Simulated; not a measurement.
Computed with DFT PBE, scalar-relativistic, plane waves, PAW. Settings: cutoff 420 eV, Γ-centred meshes spaced at most about 0.3 Å⁻¹, and about 0.25 Å⁻¹ or finer for metals (2π included), Gaussian smearing. No spin polarisation.

These are static total energies at zero pressure.

Question: Which of these relaxed structures of LuH3 is the lowest in energy?
1. Space group Pm-3m (No. 221), cubic, a = 3.220 Å. Lu has 12 H at 2.28 Å; around H lie 4 Lu at 2.28 Å and 8 H at 2.28 Å.
2. Space group Pmmn (No. 59), orthorhombic, a = 3.609 Å, b = 4.574 Å, c = 3.950 Å. Lu has 12 H at 2.14–2.42 Å; H on a site of symmetry m has 1 H at 2.07 Å, 3 Lu at 2.14–2.18 Å, 6 H at 2.27–2.30 Å, 1 Lu at 2.42 Å and 1 H at 2.51 Å; H on a site of symmetry mm2 has 2 H at 2.07 Å, 4 Lu at 2.23–2.32 Å, 4 H at 2.28 Å and 2 H at 2.51 Å.

Answer: 2. The other, cell 1, lies 147 meV/atom higher. Forms: cell 2 Pmmn; cell 1 Cu3Au (L1_2) type, Pm-3m. Counting H atoms around Lu (those within 1.25 times the shortest such distance or 1.15 times the sum of covalent radii, 1.27 where that leaves under three): cell 2 has Lu 12; cell 1 has Lu 12. Origin: cell 1, invented; cell 2, invented, then shaken at random and relaxed again. The lowest form computed isn't among them: it has space group P-3c1 (No. 165), 8.7 Å³/atom, is reached from a Materials Project cell and lies 67 meV/atom below the best shown.

With hydrogen, zero-point motion can shift such differences by 10 meV/atom or more. Cells relaxed within their symmetry can be saddle points. Some types were kept out of the candidates beforehand, so the set may lack a known form.
